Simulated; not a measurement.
**F-43m: 4 crystals compared**

All 4 crystals share space group F-43m (No. 216) and the same kinds of sites, 2 atoms in the primitive cell. They are database entries and needn't be the stable phases. The set is a selection: crystals with an unstable lattice, a very soft shear in a metal or doubtful stress slopes were left out. Cells are relaxed by PAW under the functional.

Quantity: elastic moduli (Hill averages, relaxed ions; θ_D from sound speeds over directions). Level: r²SCAN, all-electron LAPW, scalar-relativistic.

| crystal | cell (conventional) | k mesh | smearing (eV) | B (GPa) | G (GPa) | C11 (GPa) | C44 (GPa) | ν | θ_D (K) |
| --- | --- | --- | --- | --- | --- | --- | --- | --- | --- |
| CdSe | a = 6.134 Å | 8×8×8 | none | 51.6 | 15.3 | 63.1 | 22.5 | 0.365 | 180 |
| SiC | a = 4.356 Å | 10×10×10 | none | ? | ? | ? | ? | ? | ? |
| MgTe | a = 6.464 Å | 8×8×8 | none | 37.6 | 13.7 | 48.6 | 19.3 | 0.338 | 196 |
| HgTe | a = 6.571 Å | 12×12×12 | 0.08 | 40.2 | 13.9 | 50.6 | 20.5 | 0.345 | 135 |

Question: What did the calculation give for SiC?

Answer: B = 227 GPa, G = 203 GPa, C11 = 413 GPa, C44 = 261 GPa, ν = 0.155, θ_D = 1182 K.

Known limits: constants at zero field, no piezoelectric stiffening (CdSe, SiC, MgTe); this zinc-blende form is metastable at ambient conditions (MgTe); the gap is closed or tiny at this level, so small that the run used smearing; responses move with mesh and smearing (HgTe); no spin-orbit coupling on heavy atoms (HgTe).

Run times: 4 timed runs behind this (r2SCAN elastic-constant; inputs of 2 atoms) needed 2.3 to 41 min of wall time each, on one thread of various Arm Neoverse and Intel Xeon processors. Launch command: `dft run input.yaml --threads 1 --pin off --max-ram 2560MiB --backend cpu --events-out ev --progress --plain --runs-dir out`. The hosts were shared, and the program was a development build.
